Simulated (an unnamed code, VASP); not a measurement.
This is a calculation of TaS2 for the unnamed code.

input.yaml

```yaml
crystal:
  lattice:
    - [3.35, 0.0, 0.0]
    - [-1.675, 2.9011851027, 0.0]
    - [0.0, 0.0, 5.86]
  atoms:
    - { symbol: Ta, position: [0.0, 0.0, 0.0] }
    - { symbol: S, position: [0.6666666667, 0.3333333333, 0.75] }
    - { symbol: S, position: [0.3333333333, 0.6666666667, 0.25] }
hamiltonian:
  xc: lda
  pseudopotentials: { kind: paw }
kpoints:
  mp_grid: { grid: [9, 9, 5] }
scf:
  occupations: { method: gaussian, width: 0.05 }
output:
  forces: true
  stress: true
  eigenvalues: true
```

Potentials or basis: unnamed-code PAW.

Launch:

```console
$ dft run input.yaml --threads 2 --pin off --max-ram 5632MiB --backend cpu --events-out ev --progress --plain --runs-dir out
```

Set up the same calculation for VASP 6.6.1. Potentials there: VASP PAW LDA potentials, release 64 (Ta_pv, S).

As run (the cutoff follows the program's own potentials):

Contents of INCAR:

```
SYSTEM = TaS2
PREC     = Accurate       ! precision mode
ENCUT    = 520            ! plane-wave cutoff, eV
EDIFF    = 1E-7           ! SCF threshold, eV
ISMEAR   = 0              ! smearing method
SIGMA    = 0.05           ! smearing width, eV
LREAL    = .FALSE.        ! projectors in reciprocal space
LASPH    = .TRUE.         ! aspherical terms in the spheres
NELM     = 80             ! most SCF steps
ALGO     = Normal         ! electronic algorithm
ISIF     = 2              ! what is computed and relaxed
LWAVE    = .FALSE.        ! write WAVECAR
LCHARG   = .FALSE.        ! write CHGCAR
GGA      = CA             ! functional
NBANDS   = 18             ! bands
```

Contents of KPOINTS:

```
regular mesh
0
G
  9 9 5
  0 0 0
```

File POSCAR:

```
TaS2
3.35
    1.000000000000      0.000000000000      0.000000000000
   -0.500000000000      0.866025403791      0.000000000000
    0.000000000000      0.000000000000      1.749253731343
Ta S
1 2
Direct
    0.0000000000      0.0000000000      0.0000000000
    0.6666666667      0.3333333333      0.7500000000
    0.3333333333      0.6666666667      0.2500000000
```

Potentials or basis: VASP PAW LDA potentials, release 64 (Ta_pv, S).

Command:

```bash
$ cat potpaw_LDA.64/Ta_pv/POTCAR potpaw_LDA.64/S/POTCAR > POTCAR
$ mpirun -np 1 vasp_std > vasp.out
```

Both were run:

|  | VASP | unnamed code | unnamed code less VASP |
| --- | --- | --- | --- |
| gap on the k mesh at the Fermi level (eV) | none | none | - |
| pressure (GPa) | 1.7 | 1.4 | -0.31 |
| largest component of the traceless stress (GPa) | 3.43 | 3.41 | -0.026 |
| rms of the force components (eV/Å) | 0.391 | 0.369 | -0.0224 |

Atom by atom the forces differ by 0.022 eV/Å (rms over components). A gap of «none» marks a metal or a gap that the smearing closes. The two sets of potentials don't hold the same shells in valence.

Caveats: the PAW data sets come from PBE, with cores solved anew for the run's functional, which leaves a small shift of forces and pressure (unnamed code). The runs have no spin-orbit coupling, so splittings on Ta are missing.

Run times:

|  | unnamed code | VASP |
| --- | --- | --- |
| wall time | 1.6 s | not given |
| run on | 2 threads | 1 core |
| processor | Intel Xeon at 2.7 GHz | AMD EPYC 7R43 (Zen 3) |
| launch command | `dft run input.yaml --threads 2 --pin off --max-ram 5632MiB --backend cpu --events-out ev --progress --plain --runs-dir out` | `mpirun -np 1 vasp_std > vasp.out` |

Each run was timed once on a host shared with other jobs, which can slow it. A time includes anything else that the run computed. The unnamed code was a development build.
